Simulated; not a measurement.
Input and command of a calculation (plane waves; scalar-relativistic PAW potentials unless the input names others):

```yaml
crystal:
  lattice:
    - [0.0, 2.7112487588, 2.7112487588]
    - [2.752536811, -0.0412880522, 2.752536811]
    - [2.752536811, 2.752536811, -0.0412880522]
  atoms:
    - { symbol: Ga, position: [0.0, 0.0, 0.0] }
    - { symbol: P, position: [0.75, 0.75, 0.75] }
basis:
  ecutwfc: 420
kpoints:
  mp_grid: { grid: [8, 8, 8] }
hamiltonian:
  xc: pbe
scf:
  occupations: { method: gaussian, width: 0.05 }
  max_iter: 80
output:
  forces: true
  eigenvalues: true
  stress: true
accuracy: [1, 2]
```

```bash
dft run input.yaml --threads 1 --pin off --max-ram 2560MiB --backend cpu --events-out ev --progress --plain --runs-dir out
```

Question: Will this input run?

Answer: The program refuses it, because of a value of the wrong type (accuracy: not typed → [1, 2]). Without that key it is accepted.

Abridged log:
```
Error: YAML parse error: error: line 22 column 11: expected string scalar
  --> <input>:22:11
   |
20 |   eigenvalues: true
21 |   stress: true
22 | accuracy: [1, 2]
   |           ^ expected string scalar
```